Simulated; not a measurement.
La3In:

```
La In
1.0
     5.11000    0.00000    0.00000
     0.00000    5.11000    0.00000
     0.00000    0.00000    5.11000
La In
3 1
Direct
  0.50000 0.50000 0.00000
  0.50000 0.00000 0.50000
  0.00000 0.50000 0.50000
  0.00000 0.00000 0.00000
```

* Program: an electronic-structure code
* Task: single point
* Functional: PBE
* Potentials or basis: built-in PAW
* Cutoff: 420 eV (not typed: the program's choice for these potentials)
* k mesh: 5 × 5 × 5
* Occupations: fermi-dirac, width 0.05 eV
* Spin: no spin polarisation

On this cell: pressure -0.7 GPa; largest force zero by symmetry; band gap on the k mesh none (metal or under the smearing width).

The same run follows on a disturbed copy (atoms moved at random, drawn with an rms of 0.05 Å):

```
CELL_PARAMETERS angstrom
5.11000 0.00000 0.00000
0.00000 5.11000 0.00000
0.00000 0.00000 5.11000
ATOMIC_POSITIONS crystal
La 0.49330 0.48952 0.99673
La 0.50671 0.00697 0.49005
La 0.00548 0.49609 0.50516
In 0.99551 0.99143 0.00673
```

What does the disturbed cell give?

The energy (extrapolated to zero smearing) moves by +3.8 meV/atom; pressure -0.7 GPa; largest force 0.258 eV/Å; band gap on the k mesh none (metal or under the smearing width).

Forces on the atoms (eV/Å):
```
La   0.047  0.111  0.039
La  -0.006 -0.251  0.061
La  -0.108  0.088  0.006
In   0.067  0.052 -0.106
```

Stress tensor (GPa, compression positive):
```
-0.68 -0.01 -0.06
-0.01 -0.76  0.01
-0.06  0.01 -0.67
```

Of two timed runs behind this (PBE single point; inputs of 4 atoms), the shorter needed 2.9 s of wall time and the longer 21 s, on one thread of Intel Xeon at 2.3 GHz. Launch command: `dft run input.yaml --threads 1 --pin off --max-ram 3584MiB --backend cpu --events-out ev --progress --plain --runs-dir out`. The hosts were shared with other jobs. The program was a development build.
